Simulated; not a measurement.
An 18-atom cell of Rb3PtH5 (P4/mbm) from a materials database at its r2SCAN geometry, run in a PAW code at 3 levels of theory. Calculated for a static, non-magnetic cell.

The PBE+SOC input:
```yaml
crystal:
  lattice:
    - [7.7377178451, 0.0, 0.0]
    - [0.0, 7.7377178451, 0.0]
    - [0.0, 0.0, 5.9471477703]
  atoms:
    - { symbol: Rb, position: [0.5, 0.5, 0.0] }
    - { symbol: Rb, position: [0.0, 0.0, 0.0] }
    - { symbol: Rb, position: [0.1845106114, 0.6845106114, 0.5] }
    - { symbol: Rb, position: [0.8154893886, 0.3154893886, 0.5] }
    - { symbol: Rb, position: [0.6845106114, 0.8154893886, 0.5] }
    - { symbol: Rb, position: [0.3154893886, 0.1845106114, 0.5] }
    - { symbol: H, position: [0.5, 0.5, 0.5] }
    - { symbol: H, position: [0.0, 0.0, 0.5] }
    - { symbol: H, position: [0.6075963393, 0.1075963393, 0.806203301] }
    - { symbol: H, position: [0.3924036607, 0.8924036607, 0.806203301] }
    - { symbol: H, position: [0.1075963393, 0.3924036607, 0.806203301] }
    - { symbol: H, position: [0.8924036607, 0.6075963393, 0.806203301] }
    - { symbol: H, position: [0.3924036607, 0.8924036607, 0.193796699] }
    - { symbol: H, position: [0.6075963393, 0.1075963393, 0.193796699] }
    - { symbol: H, position: [0.8924036607, 0.6075963393, 0.193796699] }
    - { symbol: H, position: [0.1075963393, 0.3924036607, 0.193796699] }
    - { symbol: Pt, position: [0.5, 0.0, 0.0] }
    - { symbol: Pt, position: [0.0, 0.5, 0.0] }
kpoints:
  mp_grid: { grid: [4, 4, 4] }
  band_path:
    path:
      - [0.0, 0.0, 0.0]
      - [0.0, 0.5, 0.0]
      - [0.5, 0.5, 0.0]
      - [0.0, 0.0, 0.5]
      - [0.0, 0.5, 0.5]
      - [0.5, 0.5, 0.5]
      - [0.34375, 0.348958, 0.0]
    npoints: 1
hamiltonian:
  xc: pbe
scf:
  occupations: { method: fixed }
  n_extra_bands: 16
magnetization:
  noncollinear: true
  spin_orbit: true
output:
  forces: true
  stress: true
  eigenvalues: true
```

Main results, then, where recorded, the levels near the gap in eV from the Fermi energy (columns number the bands from 0), one row a point of the path (Γ, X, M, Z, R, A, (0.344, 0.349, 0)):
```
Crystal: 18 atoms, lattice volume = 356.069 Å³
Symmetry: 16 space group operations + 16 with time reversal
Magnetic group: BNS 127.388 (UNI 1048)
```
```
Basis set: ecut = 420 eV, 6935 PW (Γ)
Bands: 116, of which v1, the nominal top of the filled ones, is band 100 counted from 1 (99 counted from 0)
k-points: 18 of 64
Free energy (F): -44887.081689 eV
Fermi energy:    4.069765 eV
--- Forces (eV/Å), atoms counted from 1 ---
  atom   1  Rb      0.00000      0.00000      0.00000
  atom   2  Rb      0.00000      0.00000      0.00000
  atom   3  Rb      0.00597      0.00597      0.00000
  atom   4  Rb    -0.00597    -0.00597      0.00000
  atom   5  Rb      0.00597    -0.00597      0.00000
  atom   6  Rb    -0.00597      0.00597      0.00000
  atom   7  H       0.00000      0.00000      0.00000
  atom   8  H       0.00000      0.00000      0.00000
  atom   9  H       0.06803      0.06803    -0.08826
  atom  10  H     -0.06803    -0.06803    -0.08826
  atom  11  H       0.06803    -0.06803    -0.08826
  atom  12  H     -0.06803      0.06803    -0.08826
  atom  13  H     -0.06803    -0.06803      0.08826
  atom  14  H       0.06803      0.06803      0.08826
  atom  15  H     -0.06803      0.06803      0.08826
  atom  16  H       0.06803    -0.06803      0.08826
  atom  17  Pt      0.00000      0.00000      0.00000
  atom  18  Pt      0.00000      0.00000      0.00000
--- Stress (GPa, compression-positive) ---
        0.855510       0.000000       0.000000
        0.000000       0.855510       0.000000
        0.000000       0.000000       0.990741
  P = ⅓ Tr σ = 0.9006 GPa (9.006 kbar)
```
```tsv
band_92	band_93	band_94	band_95	band_96	band_97	band_98	band_99	band_100	band_101	band_102	band_103	band_104	band_105
-0.661	-0.661	-0.529	-0.529	-0.464	-0.464	-0.333	-0.333	3.144	3.144	3.364	3.364	3.952	3.952
-0.625	-0.625	-0.625	-0.625	-0.416	-0.416	-0.416	-0.416	2.760	2.760	2.760	2.760	4.127	4.127
-0.614	-0.614	-0.614	-0.614	-0.418	-0.418	-0.418	-0.418	2.692	2.692	2.692	2.692	4.265	4.265
-0.611	-0.611	-0.493	-0.493	-0.420	-0.420	0.000	0.000	3.083	3.083	3.183	3.183	3.763	3.763
-0.413	-0.413	-0.413	-0.413	-0.355	-0.355	-0.355	-0.355	3.334	3.334	3.334	3.334	3.460	3.460
-0.426	-0.426	-0.426	-0.426	-0.338	-0.338	-0.338	-0.338	3.123	3.123	3.123	3.123	3.721	3.721
-0.622	-0.622	-0.608	-0.608	-0.429	-0.429	-0.413	-0.413	2.651	2.651	2.811	2.811	4.197	4.197
```

With PBE+SOC the valence top lies at Z and the conduction bottom at k = (0.344, 0.349, 0), 2.65 eV higher; the smallest vertical gap, at k = (0.344, 0.349, 0), is 3.06 eV.

r2SCAN. Against the first input these blocks differ (the band path and keys that only write files left aside):
```yaml
hamiltonian:
  xc: r2scan
scf:
  occupations: { method: fixed }
  n_extra_bands: 8
```
(magnetization left out)

```
Basis set: ecut = 500 eV, 9041 PW (Γ)
Bands: 58, of which v1, the nominal top of the filled ones, is band 50 counted from 1 (49 counted from 0)
k-points: 18 of 64
Free energy (F): -44908.675172 eV
Fermi energy:    3.789637 eV
--- Forces (eV/Å), atoms counted from 1 ---
  atom   1  Rb      0.00000      0.00000      0.00000
  atom   2  Rb      0.00000      0.00000      0.00000
  atom   3  Rb    -0.00411    -0.00411      0.00000
  atom   4  Rb      0.00411      0.00411      0.00000
  atom   5  Rb    -0.00411      0.00411      0.00000
  atom   6  Rb      0.00411    -0.00411      0.00000
  atom   7  H       0.00000      0.00000      0.00000
  atom   8  H       0.00000      0.00000      0.00000
  atom   9  H       0.00164      0.00164      0.00214
  atom  10  H     -0.00164    -0.00164      0.00214
  atom  11  H       0.00164    -0.00164      0.00214
  atom  12  H     -0.00164      0.00164      0.00214
  atom  13  H     -0.00164    -0.00164    -0.00214
  atom  14  H       0.00164      0.00164    -0.00214
  atom  15  H     -0.00164      0.00164    -0.00214
  atom  16  H       0.00164    -0.00164    -0.00214
  atom  17  Pt      0.00000      0.00000      0.00000
  atom  18  Pt      0.00000      0.00000      0.00000
--- Stress (GPa, compression-positive) ---
       -0.012544       0.000000       0.000000
        0.000000      -0.012544       0.000000
        0.000000       0.000000       0.023649
  P = ⅓ Tr σ = -0.0005 GPa (-0.005 kbar)
```
```tsv
band_46	band_47	band_48	band_49	band_50	band_51	band_52
-1.032	-0.812	-0.799	-0.349	3.639	3.639	4.364
-0.832	-0.832	-0.694	-0.694	3.129	3.129	4.478
-0.768	-0.768	-0.759	-0.759	3.055	3.055	4.625
-0.809	-0.726	-0.612	0.000	3.505	3.505	4.238
-0.703	-0.703	-0.373	-0.373	3.744	3.744	3.794
-0.675	-0.675	-0.415	-0.415	3.520	3.520	4.058
-0.904	-0.759	-0.731	-0.674	3.022	3.174	4.556
```

r2SCAN gives an indirect gap of 3.02 eV, from Z to k = (0.344, 0.349, 0); the least direct gap is 3.51 eV at Z. The mean stress is close to zero (0.00 GPa).

PBE0. Against the first input these blocks differ (the band path and keys that only write files left aside):
```yaml
kpoints:
  mp_grid: { grid: [2, 2, 4] }
hamiltonian:
  xc: pbe0
scf:
  occupations: { method: fixed }
  n_extra_bands: 8
```
(magnetization left out)

```
Basis set: ecut = 420 eV, 6935 PW (Γ)
Bands: 58, of which v1, the nominal top of the filled ones, is band 50 counted from 1 (49 counted from 0)
k-points: 9 of 16
Exchange kernel: α = 0.2500, full range, Wigner–Seitz truncation, v(0) = 10712.9891 eV·Å³, q-mesh 2×2×4
hybrid outer 1: dexx = +3.583e-2 eV, tail = 7.48e-5 eV
hybrid outer 2: dexx = +4.900e-6 eV, tail = 6.34e-8 eV, Δε = 2.19e-3 eV, ΔF = 2.73e-3 eV/Å
Free energy (F): -44828.804475 eV
Fermi energy:    2.938155 eV
--- Forces (eV/Å), atoms counted from 1 ---
  atom   1  Rb      0.00000      0.00000      0.00000
  atom   2  Rb      0.00000      0.00000      0.00000
  atom   3  Rb    -0.00200    -0.00200      0.00000
  atom   4  Rb      0.00200      0.00200      0.00000
  atom   5  Rb    -0.00200      0.00200      0.00000
  atom   6  Rb      0.00200    -0.00200      0.00000
  atom   7  H       0.00000      0.00000      0.00000
  atom   8  H       0.00000      0.00000      0.00000
  atom   9  H       0.00898      0.00898    -0.01252
  atom  10  H     -0.00898    -0.00898    -0.01252
  atom  11  H       0.00898    -0.00898    -0.01252
  atom  12  H     -0.00898      0.00898    -0.01252
  atom  13  H     -0.00898    -0.00898      0.01252
  atom  14  H       0.00898      0.00898      0.01252
  atom  15  H     -0.00898      0.00898      0.01252
  atom  16  H       0.00898    -0.00898      0.01252
  atom  17  Pt      0.00000      0.00000      0.00000
  atom  18  Pt      0.00000      0.00000      0.00000
--- Stress (GPa, compression-positive) ---
        0.377096       0.000000       0.000000
        0.000000       0.377096       0.000000
        0.000000       0.000000       0.418813
  P = ⅓ Tr σ = 0.3910 GPa (3.910 kbar)
```
```tsv
band_46	band_47	band_48	band_49	band_50	band_51	band_52
-1.236	-0.912	-0.900	-0.388	5.037	5.037	5.911
-0.930	-0.930	-0.764	-0.764	4.511	4.511	6.035
-0.891	-0.891	-0.815	-0.815	4.446	4.446	6.187
-0.951	-0.831	-0.638	0.000	4.934	4.934	5.534
-0.816	-0.816	-0.397	-0.397	5.132	5.132	5.281
-0.786	-0.786	-0.458	-0.458	4.905	4.905	5.594
-1.004	-0.864	-0.819	-0.727	4.398	4.569	6.120
```

The PBE0 gap is indirect, 4.40 eV (Z to k = (0.344, 0.349, 0)), below the direct gap of 4.93 eV at Z. The mean stress, +0.4 GPa, is small, and the program warns that its thresholds are loose for a hybrid's stress.

Small level splittings and stresses of the hybrids carry the error of their coarser meshes.

Totals of different functionals, or with and without spin-orbit coupling, can't be compared.

Only the levels marked +SOC include spin-orbit coupling.

The meshes of the hybrids are coarse, so their gaps aren't converged to the digits shown.

Time and hardware: 6 timed runs behind this (inputs of 18 atoms) needed 22 to 73 s of wall time each (median 48 s), on one NVIDIA H100 GPU, with 4 threads of AMD EPYC 7R13 (Zen 3). Among them: r2SCAN single point, 42 s; PBE band structure, 43 s; PBE0 single point, 52 s; r2SCAN relaxation, 54 s; PBE relaxation, 73 s. Each time covers all that its run computed. The hosts were shared, so the times are rough. The program was a development build.
